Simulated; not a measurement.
MgTe, 4 atoms in the cell. Symmetry: P6_3mc, No. 186, hexagonal system. The conventional cell has a = 4.520 Å, b = 4.520 Å, c = 7.330 Å, α = 90.00°, β = 90.00°, γ = 120.00°. Te (site symmetry 3m) is surrounded by 4 Mg at 2.74 to 2.82 Å. Mg (site symmetry 3m) has 4 Te at 2.74 to 2.82 Å as nearest neighbours. 

- Program: an electronic-structure code
- Task: band structure
- Functional: r2SCAN
- Potentials or basis: built-in PAW
- Cutoff: 500 eV (not typed: the program's choice for these potentials)
- k mesh: 5 × 5 × 3
- Occupations: fermi-dirac, width 0.05 eV
- Spin: spin-orbit coupling, no magnetisation
- Path: [["G", "M", "K", "G", "A", "L", "H", "A"], ["L", "M"], ["K", "H"]]
- Points for each segment of the path: 14

Potentials or basis: built-in PAW.

Run with:

```bash
$ dft run input.yaml --threads 2 --pin off --max-ram 5632MiB --backend cpu --events-out ev --progress --plain --runs-dir out
```

Hardware: 2 threads of AMD EPYC (Zen 3) (shared host).

**Question.** How long does it take, and how much memory?

**Answer.** Wall time 10 min on 2 threads of AMD EPYC (Zen 3), on a shared host, peak memory 1.6 GiB. Counts: scf iterations 8, plane waves 3297, k points 10, bands 62.
